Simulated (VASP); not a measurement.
SrFeO3:

```
Sr Fe O
1.0
     3.82881    0.00000    0.00000
     0.00000    3.82881    0.00000
     0.00000    0.00000    3.82881
Sr Fe O
1 1 3
Direct
  0.00000 0.00000 0.00000
  0.50000 0.50000 0.50000
  0.50000 0.50000 0.00000
  0.50000 0.00000 0.50000
  0.00000 0.50000 0.50000
```

The cell is a database's computed one.

- Program: VASP 6.6.1
- Task: relaxation of cell and atoms
- Functional: LDA
- Potentials or basis: VASP PAW LDA potentials, release 64 (Sr_sv, Fe, O)
- Cutoff: 600 eV
- k mesh: 6 × 6 × 6
- Occupations: fermi-dirac, width 0.05 eV
- Spin: collinear spin, ferromagnetic start
- Starting moments: [0.0, 3.0, 0.0, 0.0, 0.0] μB

At the start: pressure -12.5 GPa; volume 11.23 Å³/atom.

**Question.** Where does the relaxation end?

**Answer.** Over 6 steps the energy falls by 34.2 meV/atom and the volume is 10.42 Å³/atom (-7.2 %); space group Pm-3m (No. 221, to 0.05 Å); moment 2.91 μB per cell.

The path:
```tsv
step	energy change (eV)	largest force (eV/Å)	pressure (GPa)	volume (Å³)
1	0.0000	0.0000	-12.55	56.13
2	-0.0621	0.0000	12.99	49.29
3	-0.1712	0.0000	-0.10	52.13
4	-0.1711	0.0000	0.21	52.05
5	-0.1712	0.0000	-0.15	52.15
6	-0.1712	0.0000	-0.03	52.11
```

Final structure:
```
Sr Fe O
1.0
     3.73506    0.00000    0.00000
     0.00000    3.73506    0.00000
     0.00000    0.00000    3.73506
Sr Fe O
1 1 3
Direct
  0.00000 0.00000 0.00000
  0.50000 0.50000 0.50000
  0.50000 0.50000 0.00000
  0.50000 0.00000 0.50000
  0.00000 0.50000 0.50000
```

Caveat: a cell with one magnetic atom can't hold antiferromagnetic order, which such compounds often take.

Time and hardware: the LDA cell relaxation behind this (5 atoms in its input) needed 66 s of wall time on 2 MPI ranks of Intel Xeon Platinum 8488C (Sapphire Rapids). Command: `mpirun -np 2 vasp_std > vasp.out`. The host was shared with other jobs, which can slow a run.
